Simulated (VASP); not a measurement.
# ZrO2: single point with PBE

Crystal: ZrO2.

```
CELL_PARAMETERS angstrom
0.00000 2.51971 2.63483
2.51971 0.00000 2.63483
2.51971 2.51971 0.00000
ATOMIC_POSITIONS crystal
Zr 0.00000 0.00000 0.00000
O 0.25000 0.25000 0.25000
O 0.75000 0.75000 0.75000
```

Measurements of this composition are mostly on another form, of space group No. 14.

The cell isn't the ideal one: strain +e along x and -e along y +0.0000, strain +e along z and -e/2 along x and y +0.0300.

```yaml
Program: VASP 6.6.1
Task: single point
Functional: PBE
Potentials_or_basis: VASP PAW PBE potentials, release 64 (Zr_sv, O)
Cutoff: 520 eV
k_mesh: 8 × 8 × 8
Occupations: gaussian, width 0.05 eV
Spin: no spin polarisation
```

- Pressure: 0.5 GPa
- Band gap on the k mesh: 2.88 eV, indirect (least direct gap 3.39 eV)

Stress tensor (GPa, compression positive):
```
  6.92   0.00   0.00
  0.00   6.92   0.00
  0.00   0.00 -12.31
```

Levels at points of the mesh, in eV from the valence-band top:
```tsv
k point	band 9	band 10	band 11	band 12	band 13	band 14	band 15	band 16
(0.00, 0.00, 0.00)	-5.28	-1.06	-0.51	-0.51	2.88	3.33	6.34	8.96
(0.50, 0.00, 0.00)	-2.68	-2.63	-1.81	-1.78	3.67	3.85	5.73	8.12
(0.50, 0.50, 0.00)	-3.28	-1.51	-1.51	-0.47	3.50	4.48	5.11	6.81
(0.50, 0.00, 0.50)	-3.17	-2.09	-1.34	0.00	3.47	4.59	5.70	6.88
```

Wall time 88 s on 1 thread of AMD EPYC 7R43 64-Core Processor (Zen 3), on a shared host, peak memory 0.14 GiB.

A k mesh can miss the band edges.
